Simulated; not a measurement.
Runs of the program on NaCN. The structure is orthorhombic, space group Imm2 (No. 44). Conventional cell: a = 3.686 Å, b = 5.610 Å, c = 4.830 Å, α = 90.00°, β = 90.00°, γ = 90.00°. Na (site symmetry mm2) has 4 N at 2.54 to 2.88 Å and 4 C at 2.65 to 2.85 Å as nearest neighbours. N (site symmetry mm2) has 1 C at 1.18 Å as nearest neighbours. C (site symmetry mm2) has 1 N at 1.18 Å as nearest neighbours. The cell comes from a database or a generator and needn't be the stable form of this composition.

```tsv
screening (1/Å)	gap on the mesh (eV)	pressure (GPa)	largest force (eV/Å)
0.6	6.28	-1.7	1.20
0.1	7.62	-2.1	1.52
0.2	(b)	-2.1	1.51
0.3	6.94	(a)	1.46
0.4	6.68	-1.9	1.40
0.15	7.43	-2.1	1.52
```

Alike in all rows: task single point; level HSE06 form with a typed share of exact exchange; potentials or basis built-in PAW; no spin polarisation; cell as given; k mesh 5 × 5 × 5; cutoff (eV) 420; smearing fermi-dirac 0.05 eV; the mesh is coarse, so values aren't converged.

Estimate the missing entries.

(a) -2.0; (b) 7.25.

Caveats: all runs use coarse meshes; odd divisions of the mesh miss points on the zone boundary, where band edges often lie, so the gap on the mesh can be too wide; the PAW data sets come from PBE, with cores solved anew for the run's functional, which leaves a small shift of forces and pressure; forces of over 1 eV/Å show positions far from the minimum, so gaps and moduli don't describe the material at rest; the thresholds are loose for stress.

A k mesh can miss the band edges.

Timing: 6 timed runs behind this (inputs of 3 atoms) took 36 to 53 s of wall time each (median 46 s), on 2 threads of Intel Xeon at 2.7 GHz. Launch command: `dft run input.yaml --threads 2 --pin off --max-ram 5632MiB --backend cpu --events-out ev --progress --plain --runs-dir out`. The hosts were shared with other jobs. The program was a development build.
